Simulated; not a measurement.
**TaRu: the effect of functional**

TaRu:

```xyz
2
Lattice="3.1656 0.0000 0.0000 0.0000 3.1656 0.0000 0.0000 0.0000 3.1656" Properties=species:S:1:pos:R:3 pbc="T T T"
Ta    1.5828    1.5828    1.5828
Ru    0.0000    0.0000    0.0000
```

The cell isn't the ideal one: volume scaled by 0.98.

Alike in all runs:

| Property | Result |
| --- | --- |
| Program | unnamed code |
| Task | single point |
| Potentials or basis | all-electron LAPW, scalar-relativistic |
| Cutoff | 275 eV (chosen from the basis error) |
| Basis error allowed | 0.001 eV/atom |
| k mesh | 8 × 8 × 8 |
| Occupations | fermi-dirac, width 0.05 eV |
| Spin | no spin polarisation |

Q: One run gave: pressure -2.3 GPa. Which functional did it use?
A. r2SCAN
B. PBEsol
C. LDA

A: A.

```csv
functional,pressure (GPa)
LDA,-11.2
PBEsol,-5.9
r2SCAN,-2.3
```

Run times: 3 timed runs behind this (inputs of 2 atoms) took 21 to 23 s of wall time each, on one thread of Intel Xeon at 2.7 GHz. The hosts were shared, and the program was a development build.
